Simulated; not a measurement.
All cells below were computed with PBE (plane-wave PAW, no spin polarisation, atoms fixed as given).

Task: Which of them gave these results: gap on the mesh 1.21 eV, pressure 4.6 GPa, largest force 0.56 eV/Å, largest positive Bader charge +0.77 e?
A.
KAgSe (420 eV, 6×6×4 mesh on the cell that ran, as a rule the primitive one, methfessel-paxton 0.1789 eV)
Space group P4/nmm:1 (No. 129). a = 4.550 Å, b = 4.550 Å, c = 7.641 Å, α = 90.00°, β = 90.00°, γ = 90.00°
| atom | site | symmetry | x | y | z |
| --- | --- | --- | --- | --- | --- |
| Ag | 2a | -4m2 | 0.0000 | 0.0000 | 0.0000 |
| Se | 2c | 4mm | 0.0000 | 0.5000 | 0.2158 |
| K | 2c | 4mm | 0.0000 | 0.5000 | 0.6579 |
B.
Cs2Pt3Se4 (420 eV, 5×5×5 mesh on the cell that ran, as a rule the primitive one, fermi-dirac 0.0119 eV)
```cif
data_structure
_symmetry_space_group_name_H-M 'Fmmm'
_symmetry_Int_Tables_number 69
_cell_length_a 6.4966
_cell_length_b 11.0411
_cell_length_c 13.8268
_cell_angle_alpha 90.000
_cell_angle_beta 90.000
_cell_angle_gamma 90.000
_cell_volume 991.78
loop_
_atom_site_label
_atom_site_type_symbol
_atom_site_symmetry_multiplicity
_atom_site_Wyckoff_symbol
_atom_site_fract_x
_atom_site_fract_y
_atom_site_fract_z
_atom_site_occupancy
Pt1 Pt 4 a 0.00000 0.00000 0.00000 1
Se1 Se 16 m 0.00000 0.33500 0.38400 1
Pt2 Pt 8 e 0.25000 0.75000 0.00000 1
Cs1 Cs 8 i 0.50000 0.00000 0.15800 1
```
C.
NaAu2 (420 eV, 8×8×8 mesh on the cell that ran, as a rule the primitive one, fermi-dirac 0.1 eV)
```cif
data_structure
_symmetry_space_group_name_H-M 'Fd-3m:1'
_symmetry_Int_Tables_number 227
_cell_length_a 7.8291
_cell_length_b 7.8291
_cell_length_c 7.8291
_cell_angle_alpha 90.000
_cell_angle_beta 90.000
_cell_angle_gamma 90.000
_cell_volume 479.89
loop_
_atom_site_label
_atom_site_type_symbol
_atom_site_symmetry_multiplicity
_atom_site_Wyckoff_symbol
_atom_site_fract_x
_atom_site_fract_y
_atom_site_fract_z
_atom_site_occupancy
Na1 Na 8 b 0.00000 0.00000 0.50000 1
Au1 Au 16 c 0.12500 0.12500 0.12500 1
```

Result: B. The others gave NaAu2: no gap, 3.5 GPa; KAgSe: gap 0.49 eV, 0.6 GPa.

Origins: NaAu2, a database entry at a rescaled volume; KAgSe, a database entry at a rescaled volume; Cs2Pt3Se4, a known structure type with other elements, at an estimated volume. Caveats for one or more cells: wide smearing; the gap is not wide against the smearing; no spin-orbit coupling, which can shift this gap by tenths of an eV.

Time and hardware: 3 timed runs behind this (inputs of 6 to 9 atoms) took 38 s to 2.1 min of wall time each, on one thread (processor not recorded). The program was a development build.
